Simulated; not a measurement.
## The polar optical mode of CsI at 1 GPa, worked through

Level of theory: DFT LDA, scalar-relativistic, plane waves, PAW. Plane waves to 420 eV; Γ-centred k mesh 6×6×6; fixed occupations. No spin polarisation. Phonons by linear response, acoustic sum rule imposed.

The cell, relaxed at 1 GPa:
```cif
data_structure
_symmetry_space_group_name_H-M 'Fm-3m'
_symmetry_Int_Tables_number 225
_cell_length_a 7.3007
_cell_length_b 7.3007
_cell_length_c 7.3007
_cell_angle_alpha 90.000
_cell_angle_beta 90.000
_cell_angle_gamma 90.000
_cell_volume 389.13
loop_
_atom_site_label
_atom_site_type_symbol
_atom_site_symmetry_multiplicity
_atom_site_Wyckoff_symbol
_atom_site_fract_x
_atom_site_fract_y
_atom_site_fract_z
_atom_site_occupancy
Cs1 Cs 4 a 0.00000 0.00000 0.00000 1
I1 I 4 b 0.50000 0.00000 0.00000 1
```

Spin–orbit coupling is left out, which matters for heavy elements.

Linear response gives ν_TO = 82.6 cm⁻¹, Born charges ±1.200 e (positive on Cs) and ε∞ = 3.177. The primitive cell holds 97.282 Å³, and the masses are 132.905 and 126.904 amu.

Q: Find ν_LO and the static dielectric constant.

A: The long-wave field adds a restoring force: ω_LO² − ω_TO² = Z*²e²/(ε_vac ε∞ μV). In these units ν_LO² − ν_TO² = 4.92064×10⁷ Z*²/(μ V ε∞) cm⁻², with μ = m₁m₂/(m₁ + m₂) = 64.918 amu: 3533 cm⁻². So ν_LO = √(82.6² + 3533) = 101.7 cm⁻¹, and the run gives 101.7. Lyddane–Sachs–Teller then gives ε0 = ε∞ (ν_LO/ν_TO)² = 4.82, against 4.82 in the run (it forms both from the same three quantities, so the match checks the arithmetic only). Between ν_TO and ν_LO the dielectric function is negative and an undamped crystal reflects fully: a reststrahlen band from 98.3 to 121.1 μm.

Q: What do the Clausius–Mossotti polarisability and the Szigeti charge come to?

A: With the Lorentz local field, α = (3V/4π)(ε∞ − 1)/(ε∞ + 2) = 9.77 Å³ for the pair, and e_S = 3Z*/(ε∞ + 2) = 0.70 e. The Born charge includes the electrons' response to the dipole's own local field, and e_S takes that enhancement out. The Lorentz field assumes point-like polarisable ions, a fair picture at this small ε∞.

Q: How strongly does a slow electron couple to the LO mode?

A: For one isotropic parabolic band, Fröhlich's constant is α_F = (1/ε∞ − 1/ε0) √(m* Ry/ħω_LO), with Ry = 13.606 eV, ħω_LO = 12.6 meV and m* in free-electron masses: α_F = 0.1075 × 32.84 × √m* = 3.53 √m*. The band mass isn't part of this run; for m* = 0.1, 0.3 and 1 it gives 1.12, 1.93, 3.53. In weak coupling the polaron lies α_F ħω_LO below the band edge (24 meV at m* = 0.3) with a mass m*(1 + α_F/6); past α_F of about 5 or 6 that expansion fails. A semilocal functional's ε∞ tends to be too large, which taken alone lowers α_F.

This rock-salt form isn't the usual stable structure of the compound.

Cost: the LDA phonon run behind this needed 58 s of wall time on one thread (processor not recorded). The program was a development build.
